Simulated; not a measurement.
# Choice of functional: Al

```
CELL_PARAMETERS angstrom
0.00000 2.02398 2.02398
2.02398 0.00000 2.02398
2.02398 2.02398 0.00000
ATOMIC_POSITIONS crystal
Al 0.00000 0.00000 0.00000
```

The cell is COD entry 4313206, as deposited and not checked against the literature; nothing was relaxed.

One fixed cell is solved with several functionals by full-potential LAPW, scalar-relativistically. A positive pressure means that the functional wants a larger cell.

Numerical set-up: a Γ-centred 14×14×14 k mesh, Fermi–Dirac smearing of 0.05 eV, basis error target 1 meV/atom, no spin polarisation.

| setting | P (GPa) | lowest level at Γ above −25 eV, from the valence-band top or, without a gap, the Fermi level (eV) |
| --- | --- | --- |
| PBE | -0.61 | -11.07 |
| LDA | -3.78 | -11.04 |
| PBEsol | ? | -11.06 |
| r²SCAN | ? | -11.79 |

(1) What belongs in the row "r²SCAN", column "P (GPa)"?

(2) What belongs in the row "PBEsol", column "P (GPa)"?

Answers

(1) -3.58.

(2) -2.10.

Cost: 4 timed runs behind this took 2.9 to 3.8 s of wall time each, on one thread of Arm Neoverse V1 or Intel Xeon Platinum 8488C (Sapphire Rapids). The hosts were shared, so the times are rough. The program was a development build.
